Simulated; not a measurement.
## Course of a relaxation: B3Ru2

Recipe of this trial structure of B3Ru2: random cell by space group and Wyckoff sites (I4/mmm, No. 139). Lengths were set from tabulated atomic sizes, so they are only a guess.

```
B Ru
1.0
    -2.06777    2.06777    3.47292
     2.06777   -2.06777    3.47292
     2.06777    2.06777   -3.47292
B Ru
3 2
Direct
  0.21528 0.21528 0.00000
  0.78472 0.78472 0.00000
  0.50000 0.50000 0.00000
  0.50000 0.00000 0.50000
  0.00000 0.50000 0.50000
```

The calculation used an electronic-structure code, DFT PBE, scalar-relativistic, plane waves, PAW. Cutoff 420 eV, Gaussian smearing, Γ-centred meshes. Cell and atoms relax first on a coarse mesh and then on a finer one. In between, the cell is made exact in the group found at 0.06 Å. In metals the finer mesh still leaves noise of several meV/atom or more. The steps can't lower the symmetry of their start. No spin polarisation in the relaxation; trial moments died out in a coarse test.

Steps on the 6×6×6 mesh (5 atoms, 9 steps). The free energy counts from the last step; the plane-wave basis is renewed at times, which shifts energy and pressure.

```
step  ΔF (meV/atom)  V (Å³/atom)  P (GPa)  largest force component (eV/Å)
   1          479.1        11.88   -27.96                           0.182
   2          283.5        11.04   -20.84                           0.398
   3          132.8        10.40   -13.63                           0.311
   4           34.1         9.97    -7.91                           0.087
   5            6.4         9.49     2.67                           0.563
   6            0.8         9.58    -0.48                           0.167
   7           -0.9         9.53     0.38                           0.019
   8           -1.0         9.55     0.00                           0.002
   9            0.0         9.55    -0.03                           0.003
```

The relaxed structure, after a last relaxation on the converged mesh:

```yaml
crystal:
  lattice:
    - [-2.06638, 2.06638, 2.79640]
    - [2.06638, -2.06638, 2.79640]
    - [2.06638, 2.06638, -2.79640]
  atoms:
    - { symbol: B, position: [0.19284, 0.19284, 0.00000] }
    - { symbol: B, position: [0.80716, 0.80716, 0.00000] }
    - { symbol: B, position: [0.50000, 0.50000, 0.00000] }
    - { symbol: Ru, position: [0.50000, 0.00000, 0.50000] }
    - { symbol: Ru, position: [0.00000, 0.50000, 0.50000] }
```

The symmetry stays I4/mmm (No. 139). The volume per atom shrinks by 19.6 %, from 11.9 to 9.6 Å³. The shortest distance goes from 1.98 Å (B–B) to 1.72 Å (B–B). The ratio c/a of the conventional cell changes by a factor of 0.81. The energy falls by about 0.48 eV/atom (the start's value is from the coarse mesh). Around B on a site of symmetry 4mm lie 1 B at 1.72 Å, 1 B at 2.16 Å and 4 Ru at 2.33 Å; B on a site of symmetry 4/mmm has 2 B at 1.72 Å and 4 Ru at 2.07 Å; around Ru lie 2 B at 2.07 Å and 4 B at 2.33 Å.

```yaml
Volume_per_atom: 9.55 Å³
Density: 8.16 g/cm³
Energy_over_the_elements: +0.34 eV/atom
Gap_on_the_12×12×12_mesh_of_the_5-atom_cell: 0 eV (a metal)
```

The zero of energy is the elements' standard structures at the same level; no fitted shifts are applied.

The last run used Gaussian smearing of 0.10 eV. A structure relaxed within its symmetry needn't be a true minimum. In all, the 3 runs took 49 s on 1 thread of Intel(R) Xeon(R) 6975P-C (Granite Rapids), on a shared host. Another cell of B3Ru2 relaxed alike, in P6_3/mmc (a cell as deposited in COD), lies 0.67 eV/atom lower, so this cell isn't the stable form at this level.
